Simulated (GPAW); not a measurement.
Runs of GPAW 26.7.0 on Ga. The cell holds a slab with vacuum, 6 atoms: a = 2.985 Å, b = 2.985 Å, c = 24.928 Å, α = 90.00°, β = 90.00°, γ = 83.39°. The slab is cut from a database's or a generator's crystal, which needn't be the stable form of the element.

| level | potentials or basis | gap on the mesh (eV) | work function (eV) |
| --- | --- | --- | --- |
| LDA | the program's PAW data sets (release 1.2.1) made for this functional, pw | none | (a) |
| RPBE | the program's PAW data sets (release 1.2.1) made for this functional, pw | none | 3.85 |
| PBE | GPAW PAW data sets (gpaw-data 1.2.1), pw | none | 4.03 |
| PBEsol | PAW data sets generated in the run's folder for this functional, pw | none | (b) |
| r2SCAN | GPAW PAW data sets (gpaw-data 1.2.1), pw | none | 4.35 |

Alike in all rows: task relaxation of the atoms; no spin polarisation; cell atoms relaxed from: the (1 1 0) slab of Ga, cut from the database cell, not relaxed; k mesh 9 × 9 × 1; cutoff (eV) 450; smearing fermi-dirac 0.05 eV.

Q: Fill in the values left out.

A: (a) 4.50; (b) 4.26.

Caveats: the real-space grid changes only in steps as the cell moves.

A k mesh can miss the band edges, and the runs leave out spin-orbit coupling on Ga.

A gap of «none» marks a metal or a gap under the smearing width.

Wall-clock times with 6 atoms in the input: LDA relaxation, 7.6 min; PBEsol relaxation, 10 min; PBE relaxation, 15 min; RPBE relaxation, 17 min; r2SCAN relaxation, 29 min. They ran on one thread of Arm Neoverse V1. Each time covers all that its run computed. The hosts were shared with other jobs, which can slow a run.
